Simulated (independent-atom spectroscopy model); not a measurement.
Model calculation of the refractive index n = 1 − δ + i β from Henke atomic scattering factors, independent atoms; the tables cover 30 eV to 30 keV.

The intended calculation: K₃Cu₂O₄, density 3.456 g/cm³, photon energy 1486.7 eV.

Q: The run returned δ = 3.014e-01 and β = 6.380e-02. What was wrong with the input?

A: The density was typed in kg/m³, 1000 times too large, and δ and β scale with it. The sound input gives δ = 3.014e-04 and β = 6.380e-05. The typed input was:

```yaml
formula: K3Cu2O4
density: 3456   # g/cm3
photon_energy: 1486.7   # eV
```
